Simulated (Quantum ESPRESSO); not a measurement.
A run of Quantum ESPRESSO 7.5:

pw.in

```
&CONTROL
  calculation = 'scf'
  prefix = 'pwscf'
  outdir = './tmp'
  pseudo_dir = './pseudo'
  tprnfor = .true.
  disk_io = 'nowf'
/
&SYSTEM
  ibrav = 0
  nat = 1
  ntyp = 1
  ecutwfc = 75
  nbnd = 11
  input_dft = 'pbe0'
  occupations = 'smearing'
  smearing = 'fd'
  degauss = 0.00367493
  nqx1 = 4
  nqx2 = 4
  nqx3 = 4
  ecutfock = 150
  exx_fraction = 0.5
/
&ELECTRONS
  conv_thr = 1d-07
  electron_maxstep = 120
  mixing_beta = 0.5
  adaptive_thr = .true.
/
ATOMIC_SPECIES
Al    26.9815 Al_ONCV_PBE-1.2.upf
CELL_PARAMETERS angstrom
   0.0000000000    2.0248050000    2.0248050000
   2.0248050000    0.0000000000    2.0248050000
   2.0248050000    2.0248050000    0.0000000000
ATOMIC_POSITIONS crystal
Al     0.0000000000    0.0000000000    0.0000000000
K_POINTS automatic
4 4 4 0 0 0
```

Potentials or basis: SG15 PBE 1.2.

Run with:

```sh
$ OMP_NUM_THREADS=1 mpirun -n 2 pw.x -nk 2 -in pw.in > pw.out
```

Hardware: 2 MPI ranks on Arm Neoverse V1 (shared host).

Estimate the wall time of this run.

Wall time 65 s on 2 MPI ranks on Arm Neoverse V1 (shared host), peak memory 0.4 GiB a rank. Counts: scf iterations 7, k pools 2, bands 11, k points 8, g dense 9841.
